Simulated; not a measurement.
# SnSb: the cost of one run

Program: an electronic-structure code. Level of theory: DFT PBEsol, scalar-relativistic, plane waves, PAW. These are calculated values, not measurements.

**1. The starting structure**

The structure is cubic, space group Pm-3m (No. 221). The conventional cell has a = 3.803 Å, b = 3.803 Å, c = 3.803 Å, α = 90.00°, β = 90.00°, γ = 90.00°. Around Sn (site symmetry m-3m) lie 8 Sb at 3.29 Å. Sb (site symmetry m-3m) is surrounded by 8 Sn at 3.29 Å.

As a file:

```
CELL_PARAMETERS angstrom
3.80331 0.00000 0.00000
0.00000 3.80331 0.00000
0.00000 0.00000 3.80331
ATOMIC_POSITIONS crystal
Sn 0.50000 0.50000 0.50000
Sb 0.00000 0.00000 0.00000
```

The structure comes from the Materials Project (structure only).

**2. A distortion that keeps the symmetry**

What differs from the listed cell: strain xx, yy, zz, yz, xz, xy = +1.6, +1.6, +1.6, +0.0, +0.0, +0.0 %.

Contents of input.yaml:

```yaml
crystal:
  lattice:
    - [3.863666498, 0.0, 0.0]
    - [0.0, 3.863666498, 0.0]
    - [0.0, 0.0, 3.863666498]
  atoms:
    - { symbol: Sn, position: [0.5, 0.5, 0.5] }
    - { symbol: Sb, position: [0.0, 0.0, 0.0] }
basis:
  ecutwfc: 420
kpoints:
  mp_grid: { grid: [12, 12, 12] }
hamiltonian:
  xc: pbesol
scf:
  occupations: { method: gaussian, width: 0.1 }
output:
  forces: true
  stress: true
  eigenvalues: true
```

What time and memory should one allow on 1 thread of an x86-64 CPU, shared host?

About 4 s, with a peak of 0.44 GiB.
